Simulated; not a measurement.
## CrB2: band structure with PBEsol

Crystal: CrB2.

```xyz
3
Lattice="2.9700 0.0000 0.0000 -1.4850 2.5721 0.0000 0.0000 0.0000 3.0700" Properties=species:S:1:pos:R:3 pbc="T T T"
Cr    0.0000    0.0000    0.0000
B     1.4850    0.8574    1.5350
B     0.0000    1.7147    1.5350
```

The cell isn't the ideal one: strain_z = 0.

```yaml
Program: an electronic-structure code
Task: band structure
Functional: PBEsol
Potentials_or_basis: all-electron LAPW, scalar-relativistic
Cutoff: 295 eV (chosen from the basis error)
Basis_error_allowed: 0.002 eV/atom
k_mesh: 10 × 10 × 9
Occupations: fermi-dirac, width 0.05 eV
Spin: collinear spin, ferromagnetic start
Starting_moments: "[3.0, 0.0, 0.0] μB"
```

```
Pressure                : -11.4 GPa
Band gap along the path : none (metal or under the smearing width)
Net moment              : 1.15 μB per cell
Absolute moment         : 1.22 μB per cell
Site moments            : Cr +1.15; B -0.01 μB
```

Stress tensor (GPa, compression positive):
```
 -9.80   0.00   0.00
  0.00  -9.80   0.00
  0.00   0.00 -14.48
```

Levels at the corners of the path, in eV from the Fermi level:
Spin up:
| point | band 11 | band 12 | band 13 | band 14 | band 15 | band 16 |
| --- | --- | --- | --- | --- | --- | --- |
| Γ | -2.80 | -0.44 | -0.44 | 2.10 | 2.10 | 5.21 |
| M | -3.79 | -0.82 | -0.01 | 0.48 | 3.37 | 5.70 |
| K | -2.95 | -0.63 | -0.63 | -0.51 | 5.60 | 5.60 |
| Γ | -2.80 | -0.44 | -0.44 | 2.10 | 2.10 | 5.21 |
| A | -1.68 | -1.68 | -0.93 | -0.93 | -0.59 | 6.56 |
| L | -4.49 | -0.18 | 0.12 | 2.24 | 2.57 | 3.28 |
| H | -4.50 | -0.22 | 1.96 | 1.96 | 2.04 | 2.04 |
| A | -1.68 | -1.68 | -0.93 | -0.93 | -0.59 | 6.56 |
Spin down:
| point | band 8 | band 9 | band 10 | band 11 | band 12 | band 13 | band 14 | band 15 |
| --- | --- | --- | --- | --- | --- | --- | --- | --- |
| Γ | -3.44 | -3.44 | -2.76 | -2.58 | 0.36 | 0.36 | 2.72 | 2.72 |
| M | -10.28 | -4.05 | -3.71 | -2.91 | -0.04 | 1.07 | 1.84 | 3.38 |
| K | -9.27 | -8.33 | -2.48 | -2.48 | 0.26 | 0.26 | 0.93 | 5.94 |
| Γ | -3.44 | -3.44 | -2.76 | -2.58 | 0.36 | 0.36 | 2.72 | 2.72 |
| A | -8.89 | -1.41 | -1.41 | -0.95 | -0.95 | -0.73 | -0.73 | 1.00 |
| L | -8.42 | -5.40 | -4.64 | -4.41 | 1.23 | 1.53 | 2.97 | 3.18 |
| H | -9.10 | -6.72 | -4.19 | -4.19 | 1.51 | 2.76 | 2.76 | 2.83 |
| A | -8.89 | -1.41 | -1.41 | -0.95 | -0.95 | -0.73 | -0.73 | 1.00 |

It took 8.2 s on 4 threads of Arm Neoverse V1 (shared host), peak memory 0.43 GiB.

Caveat: a cell with one magnetic atom can't hold antiferromagnetic order, which such compounds often take.
